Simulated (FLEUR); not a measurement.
# NbB2: band structure with r2SCAN

Crystal: NbB2.

```xyz
3
Lattice="3.0860 0.0000 0.0000 -1.5430 2.6726 0.0000 0.0000 0.0000 3.3060" Properties=species:S:1:pos:R:3 pbc="T T T"
Nb    0.0000    0.0000    0.0000
B     1.5430    0.8909    1.6530
B     0.0000    1.7817    1.6530
```

- Program: FLEUR MaX-R8.1 (later development tree)
- Task: band structure
- Functional: r2SCAN
- Potentials or basis: all-electron
- Basis: FLAPW
- Kmax: 4.62 1/bohr
- k mesh: 10 × 10 × 8
- Occupations: fermi-dirac, width 0.05 eV
- Spin: no spin polarisation
- Gmax: 14.3 1/bohr
- Muffin-tin radii: Nb 2.66, B 1.56 bohr
- lmax: Nb 10, B 8
- lnonsphr: Nb 10, B 8
- Local orbitals a species: Nb 5, B 3
- Max iterations: 80
- Mixing factor: 0.05
- Mixer: Anderson
- Mixer history: 30
- Density convergence: 0.0001 me/bohr^3

```yaml
Band_gap_along_the_path: none (metal or under the smearing width)
Valence_electrons_inside_the_program's_atomic_spheres: Nb 11.83; B 1.51 (radii Nb 2.66, B 1.56 bohr)
```

Levels at the corners of the path, in eV from the Fermi level:
| point | band 6 | band 7 | band 8 | band 9 | band 10 | band 11 | band 12 | band 13 |
| --- | --- | --- | --- | --- | --- | --- | --- | --- |
| Γ | -4.56 | -4.56 | -4.50 | -3.43 | 1.37 | 1.37 | 3.39 | 3.39 |
| M | -10.58 | -5.57 | -4.70 | -4.53 | 0.37 | 1.82 | 2.77 | 3.42 |
| K | -9.85 | -9.00 | -4.04 | -4.04 | 0.04 | 0.04 | 1.24 | 7.82 |
| Γ | -4.56 | -4.56 | -4.50 | -3.43 | 1.37 | 1.37 | 3.39 | 3.39 |
| A | -9.16 | -2.08 | -2.08 | -1.85 | -1.85 | -1.21 | -1.21 | 0.75 |
| L | -8.79 | -6.65 | -6.18 | -3.69 | 2.33 | 3.15 | 3.70 | 5.37 |
| H | -10.93 | -6.60 | -4.63 | -4.63 | 2.40 | 4.88 | 4.88 | 5.39 |
| A | -9.16 | -2.08 | -2.08 | -1.85 | -1.85 | -1.21 | -1.21 | 0.75 |
| L | -8.79 | -6.65 | -6.18 | -3.69 | 2.33 | 3.15 | 3.70 | 5.37 |
| M | -10.58 | -5.57 | -4.70 | -4.53 | 0.37 | 1.82 | 2.77 | 3.42 |
| K | -9.85 | -9.00 | -4.04 | -4.04 | 0.04 | 0.04 | 1.24 | 7.82 |
| H | -10.93 | -6.60 | -4.63 | -4.63 | 2.40 | 4.88 | 4.88 | 5.39 |

Core levels (eV from the Fermi level):
```
atom                                                                                                                             levels
1 Nb  1s1/2 -18798.7, 2s1/2 -2627.0, 2p1/2 -2410.2, 2p3/2 -2314.4, 3s1/2 -436.4, 3p1/2 -354.8, 3p3/2 -339.3, 3d3/2 -195.4, 3d5/2 -192.5
 2 B                                                                                                                       1s1/2 -174.6
 3 B                                                                                                                       1s1/2 -174.6
```

It took 76 s on 1 thread of Intel(R) Xeon(R) Platinum 8375C CPU @ 2.90GHz (Ice Lake), with other jobs on the host, peak memory 0.1 GiB.

Caveat: the meta-GGA is that of a development version, with a GGA for the radial functions and cores and without core tails.
